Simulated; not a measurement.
In: the effect of functional

The system is In.

```xyz
2
Lattice="3.3131 0.0000 0.0000 -1.6565 2.8692 0.0000 0.0000 0.0000 5.4722" Properties=species:S:1:pos:R:3 pbc="T T T"
In    1.6565    0.9564    4.1041
In    0.0000    1.9128    1.3680
```

This isn't the form of In at room conditions, which is tetragonal.

The cell isn't the ideal one: volume scaled by 0.98.

Alike in all runs:

```yaml
Program: an electronic-structure code
Task: single point
Potentials_or_basis: all-electron LAPW, scalar-relativistic
Basis_error_allowed: 0.001 eV/atom
k_mesh: 9 × 9 × 5
Occupations: fermi-dirac, width 0.05 eV
Spin: no spin polarisation
```

```csv
functional,cutoff,pressure (GPa)
LDA,171 eV (chosen from the basis error),-2.2
PBEsol,171 eV (chosen from the basis error),?
r2SCAN,170 eV (chosen from the basis error),0.6
```

What does the run with functional PBEsol give?

Pressure -0.6 GPa.

Runs at the PBE level aren't shown here.

Wall time of the runs with 2 atoms in the input: PBEsol single point, 7.1 s; LDA single point, 9.8 s; r2SCAN single point, 11 s. They ran on one thread of Intel Xeon at 2.7 GHz. This isn't a like-for-like benchmark. The hosts were shared with other jobs. The program was a development build.
